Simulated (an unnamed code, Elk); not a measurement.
YbS: Kohn–Sham core eigenvalues

```
Yb S
1.0
     0.00000    2.83850    2.83850
     2.83850    0.00000    2.83850
     2.83850    2.83850    0.00000
Yb S
1 1
Cartesian
  2.8385 2.8385 2.8385
  0.0000 0.0000 0.0000
```

Atom numbers follow the list: Yb1, S2.

Conventional cell: a = 5.677 Å, b = 5.677 Å, c = 5.677 Å, α = 90.00°, β = 90.00°, γ = 90.00°. Around Yb (atom 1) lie 6 S at 2.84 Å. S (atom 2) has 6 Yb at 2.84 Å as nearest neighbours.

The geometry is COD entry 1538573, unchecked; take it as a test cell.

Semilocal functionals without a Hubbard term describe localised f shells poorly; where the shell is localised, the real material differs.

Computed with DFT, PBE, all-electron APW+lo, Dirac cores, scalar-relativistic bands (Elk 11.2.3 with local patches).

Numerical set-up: a Γ-centred 9×9×9 k mesh, Fermi–Dirac smearing of 0.0272 eV, R·Kmax = 8 on the mean sphere radius, lmax = 10, no spin polarisation; Elk's stock basis has no local orbital for empty d or f shells, so empty levels can lie too high; the unnamed code's LAPW agrees with Elk's plain run of this crystal in finding no gap (where the two part, Elk's levels and gaps are left out).

Levels are Kohn–Sham eigenvalues in eV below the Fermi level. Cores are solved by the Dirac equation on point nuclei, without Breit or QED terms; the bands are scalar-relativistic. These are initial-state values: measured binding energies are usually larger (except deep s levels of the heaviest atoms), while splittings and shifts carry over better.

Yb1 (sphere radius 2.77 bohr, 68.32 e inside): 1s 61166.8, 2s 10354.9, 2p1/2 9875.4, 2p3/2 8828.3, 3s 2332.2, 3p1/2 2120.9, 3p3/2 1898.62, 3d3/2 1539.51, 3d5/2 1490.95, 4s 456.88, 4p1/2 371.40, 4p3/2 321.05, 4d3/2 180.60, 4d5/2 171.43
S2 (sphere radius 2.17 bohr, 14.50 e inside): 1s 2400.1, 2s 206.24, 2p1/2 151.86, 2p3/2 150.60

Problem. What are the spin–orbit splittings of the core shells of Yb1?

Solution. 2p 1047.1 eV, 3p 222.3 eV, 3d 48.6 eV, 4p 50.3 eV, 4d 9.2 eV.

Shifts from these values (positive: deeper below the Fermi level) under changes of the run:

```
                 change  Yb1 1s (eV)  Yb1 4d5/2 (eV)  S2 1s (eV)  S2 2p3/2 (eV)
        functional AM05       -50.39           -0.32       -7.95          -0.20
  volume scaled by 0.97        +0.01           +0.02       -0.04          -0.02
  volume scaled by 1.03        -0.01           -0.02       +0.03          +0.02
         functional LDA       -53.95           -0.38       -8.94          -0.20
volume scaled by 0.9405        +0.02           +0.05       -0.07          -0.05
  volume scaled by 1.06        -0.01           -0.04       +0.06          +0.04
```

Wall-clock times with 2 atoms in the input: unnamed code, 28 s, on one thread of Arm Neoverse N1 or Arm Neoverse V1 (where recorded). The times give a sense of scale. Some hosts were shared, so the times are rough. The unnamed code was a development build.
